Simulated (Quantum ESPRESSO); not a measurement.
Write the native input for Quantum ESPRESSO 7.5 that does the following.

```
Task                : band structure
Functional          : r2SCAN
Potentials or basis : SG15 PBE 1.2
Cutoff              : 898 eV
Density cutoff      : 3592 eV
k mesh              : 8 × 8 × 8
Occupations         : fermi-dirac, width 0.05 eV
Spin                : no spin polarisation
Symmetry            : off
Mixing beta         : 0.5
Most SCF iterations : 120
SCF threshold       : 1e-08 Ry
```

Crystal: Zr.

```xyz
1
Lattice="-1.8100 1.8100 1.8100 1.8100 -1.8100 1.8100 1.8100 1.8100 -1.8100" Properties=species:S:1:pos:R:3 pbc="T T T"
Zr    0.0000    0.0000    0.0000
```

This isn't the form of Zr at room conditions, which is hcp.

These files were run (other wordings do the same):

pw.in

```
&CONTROL
  calculation = 'scf'
  prefix = 'pwscf'
  outdir = './tmp'
  pseudo_dir = './pseudo'
  tprnfor = .true.
  tstress = .true.
  disk_io = 'low'
/
&SYSTEM
  ibrav = 0
  A = 3.13501196
  nat = 1
  ntyp = 1
  ecutwfc = 66
  nbnd = 12
  input_dft = 'r2scan'
  occupations = 'smearing'
  smearing = 'fd'
  degauss = 0.00367493
  nosym = .true.
/
&ELECTRONS
  conv_thr = 1d-08
  electron_maxstep = 120
  mixing_beta = 0.5
/
ATOMIC_SPECIES
Zr    91.2240 Zr_ONCV_PBE-1.2.upf
CELL_PARAMETERS alat
  -0.5773502695    0.5773502695    0.5773502695
   0.5773502695   -0.5773502695    0.5773502695
   0.5773502695    0.5773502695   -0.5773502695
ATOMIC_POSITIONS alat
Zr     0.0000000000    0.0000000000    0.0000000000
K_POINTS automatic
8 8 8 0 0 0
```

bands.in

```
&CONTROL
  calculation = 'bands'
  prefix = 'pwscf'
  outdir = './tmp'
  pseudo_dir = './pseudo'
  disk_io = 'low'
  verbosity = 'high'
/
&SYSTEM
  ibrav = 0
  A = 3.13501196
  nat = 1
  ntyp = 1
  ecutwfc = 66
  nbnd = 12
  input_dft = 'r2scan'
  occupations = 'smearing'
  smearing = 'fd'
  degauss = 0.00367493
  nosym = .true.
/
&ELECTRONS
  conv_thr = 1d-08
  electron_maxstep = 120
  mixing_beta = 0.5
  diago_full_acc = .true.
  startingwfc = 'random'
/
ATOMIC_SPECIES
Zr    91.2240 Zr_ONCV_PBE-1.2.upf
CELL_PARAMETERS alat
  -0.5773502695    0.5773502695    0.5773502695
   0.5773502695   -0.5773502695    0.5773502695
   0.5773502695    0.5773502695   -0.5773502695
ATOMIC_POSITIONS alat
Zr     0.0000000000    0.0000000000    0.0000000000
K_POINTS crystal
60
 0.0000000000  0.0000000000  0.0000000000 1
 0.0416666667 -0.0416666667  0.0416666667 1
 0.0833333333 -0.0833333333  0.0833333333 1
 0.1250000000 -0.1250000000  0.1250000000 1
 0.1666666667 -0.1666666667  0.1666666667 1
 0.2083333333 -0.2083333333  0.2083333333 1
 0.2500000000 -0.2500000000  0.2500000000 1
 0.2916666667 -0.2916666667  0.2916666667 1
 0.3333333333 -0.3333333333  0.3333333333 1
 0.3750000000 -0.3750000000  0.3750000000 1
 0.4166666667 -0.4166666667  0.4166666667 1
 0.4583333333 -0.4583333333  0.4583333333 1
 0.5000000000 -0.5000000000  0.5000000000 1
 0.4375000000 -0.4375000000  0.5000000000 1
 0.3750000000 -0.3750000000  0.5000000000 1
 0.3125000000 -0.3125000000  0.5000000000 1
 0.2500000000 -0.2500000000  0.5000000000 1
 0.1875000000 -0.1875000000  0.5000000000 1
 0.1250000000 -0.1250000000  0.5000000000 1
 0.0625000000 -0.0625000000  0.5000000000 1
 0.0000000000  0.0000000000  0.5000000000 1
 0.0000000000  0.0000000000  0.4444444444 1
 0.0000000000  0.0000000000  0.3888888889 1
 0.0000000000  0.0000000000  0.3333333333 1
 0.0000000000  0.0000000000  0.2777777778 1
 0.0000000000  0.0000000000  0.2222222222 1
 0.0000000000  0.0000000000  0.1666666667 1
 0.0000000000  0.0000000000  0.1111111111 1
 0.0000000000  0.0000000000  0.0555555556 1
 0.0000000000  0.0000000000  0.0000000000 1
 0.0227272727  0.0227272727  0.0227272727 1
 0.0454545455  0.0454545455  0.0454545455 1
 0.0681818182  0.0681818182  0.0681818182 1
 0.0909090909  0.0909090909  0.0909090909 1
 0.1136363636  0.1136363636  0.1136363636 1
 0.1363636364  0.1363636364  0.1363636364 1
 0.1590909091  0.1590909091  0.1590909091 1
 0.1818181818  0.1818181818  0.1818181818 1
 0.2045454545  0.2045454545  0.2045454545 1
 0.2272727273  0.2272727273  0.2272727273 1
 0.2500000000  0.2500000000  0.2500000000 1
 0.2708333333  0.1875000000  0.2708333333 1
 0.2916666667  0.1250000000  0.2916666667 1
 0.3125000000  0.0625000000  0.3125000000 1
 0.3333333333  0.0000000000  0.3333333333 1
 0.3541666667 -0.0625000000  0.3541666667 1
 0.3750000000 -0.1250000000  0.3750000000 1
 0.3958333333 -0.1875000000  0.3958333333 1
 0.4166666667 -0.2500000000  0.4166666667 1
 0.4375000000 -0.3125000000  0.4375000000 1
 0.4583333333 -0.3750000000  0.4583333333 1
 0.4791666667 -0.4375000000  0.4791666667 1
 0.5000000000 -0.5000000000  0.5000000000 1
 0.2500000000  0.2500000000  0.2500000000 1
 0.2083333333  0.2083333333  0.2916666667 1
 0.1666666667  0.1666666667  0.3333333333 1
 0.1250000000  0.1250000000  0.3750000000 1
 0.0833333333  0.0833333333  0.4166666667 1
 0.0416666667  0.0416666667  0.4583333333 1
 0.0000000000  0.0000000000  0.5000000000 1
```

Potentials or basis: SG15 PBE 1.2.

The run is started by

```sh
$ OMP_NUM_THREADS=1 pw.x -in pw.in > pw.out
$ OMP_NUM_THREADS=1 pw.x -in bands.in > bands.out
```

Results of the run:

| Item | Value |
| --- | --- |
| Pressure | -2.2 GPa |
| Band gap on the k mesh | none (metal or under the smearing width) |

Caveat: the potentials were made for another functional, which shifts forces and pressure.

It took 2.6 min on 1 thread of Intel(R) Xeon(R) Platinum 8259CL CPU @ 2.50GHz (Skylake/Cascade Lake), on a shared host, peak memory 0.11 GiB.
